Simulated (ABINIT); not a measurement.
NaTiO2 in ABINIT: the effect of strain

The system is NaTiO2.

```
CELL_PARAMETERS angstrom
1.50659 0.86983 5.39905
-1.50659 0.86983 5.39905
0.00000 -1.73966 5.39905
ATOMIC_POSITIONS crystal
Ti 0.50000 0.50000 0.50000
Na 0.00000 0.00000 0.00000
O 0.23620 0.23620 0.23620
O 0.76380 0.76380 0.76380
```

The cell comes from a database or a generator and needn't be the stable form of this composition.

The cell isn't the ideal one: uniaxial strain of 0 %.

Alike in all runs:

| Property | Result |
| --- | --- |
| Program | ABINIT 10.8.3 (patched build) |
| Task | single point |
| Functional | PBEsol |
| Potentials or basis | JTH PAW PBE v2.0 |
| Cutoff | 1088 eV |
| k mesh | 6 × 6 × 6 |
| Occupations | fermi-dirac, width 0.05 eV |
| Spin | no spin polarisation |
| Fine-grid cutoff | 1687.11 eV |

```tsv
strain	pressure (GPa)
uniaxial 0 per cent	-2.9
uniaxial minus 2 per cent	?
uniaxial minus 1 per cent	-1.4
uniaxial 1 per cent	-4.4
uniaxial 2 per cent	-5.9
```

Task: What does the run with strain uniaxial minus 2 per cent give?

Result: Pressure 0.3 GPa.

Caveats: all runs use coarse meshes; the PAW data sets were made with another functional, which shifts forces and pressure a little; an odd number of electrons without spin polarisation forces a metal; a magnetic or distorted state may lie lower.

Time and hardware: 5 timed runs behind this (PBEsol single point; inputs of 4 atoms) took 3.3 to 3.6 min of wall time each (median 3.4 min), on one thread of Intel Xeon 6975P-C (Granite Rapids). Launch command: `abinit run.abi > log 2>&1`. The hosts were shared with other jobs.
